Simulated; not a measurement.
# Ra: pressure against volume

An exercise on one series of results from a longer session: the logs are not shown, and one member is left open.

Computed with an electronic-structure code (DFT PBE, scalar-relativistic, unless a step's input says otherwise).

## The system as given

Symmetry: Im-3m, No. 229, cubic system. Conventional cell: a = 5.148 Å, b = 5.148 Å, c = 5.148 Å, α = 90.00°, β = 90.00°, γ = 90.00°. Ra (site symmetry m-3m) has 8 Ra at 4.46 Å as nearest neighbours.

Coordinates:

```
Ra
1.0
    -2.57400    2.57400    2.57400
     2.57400   -2.57400    2.57400
     2.57400    2.57400   -2.57400
Ra
1
Cartesian
  0.0000 0.0000 0.0000
```

The cell is a deposited one (Crystallography Open Database entry 1509139); the temperature and pressure of the measurement aren't taken into account, and nothing was relaxed.

Set-up of the first run:

The input, input.yaml:

```yaml
crystal:
  lattice:
    - [-2.521901631, 2.521901631, 2.521901631]
    - [2.521901631, -2.521901631, 2.521901631]
    - [2.521901631, 2.521901631, -2.521901631]
  atoms:
    - { symbol: Ra, position: [0.0, 0.0, 0.0] }
kpoints:
  mp_grid: { grid: [11, 11, 11] }
scf:
  occupations: { method: fermi_dirac, width: 0.03 }
hamiltonian:
  xc: pbe
  pseudopotentials: { kind: all_electron, lapw: { basis_error: 0.00025 } }
output:
  forces: true
  stress: true
  eigenvalues: true
```

Steps of the session up to this table: Volume × 0.9405, LAPW; Volume × 0.9405, crystal datasets; Volume × 0.98, LAPW; Volume × 1.02, LAPW; Volume × 1.06, LAPW; Volume × 1.06, crystal datasets.

One table of the session follows, with a row left open; its other results are not shown here.

| method | volume (Å³/atom) | pressure (GPa) |
| --- | --- | --- |
| LAPW | 64.157 | 0.88 |
| LAPW | 66.852 | ? |
| LAPW | 68.216 | 0.27 |
| LAPW | 69.580 | 0.10 |
| LAPW | 72.309 | -0.19 |
| crystal datasets | 64.157 | 0.88 |
| crystal datasets | 68.216 | 0.27 |
| crystal datasets | 72.309 | -0.19 |

Q: Estimate the row for LAPW, 66.852 from the others.

As computed: pressure (GPa): 0.46. In the column «pressure (GPa)» it lies between crystal datasets, 68.216 (0.27) and LAPW, 64.157 (0.88).

To keep in mind: Warnings in the runs' records: crystal datasets made, gradients without spin orbit, printed levels off.

Run times: 8 timed runs behind this took 6.3 to 17 s of wall time each (median 7.9 s), on one thread (processor not recorded). The program was a development build.
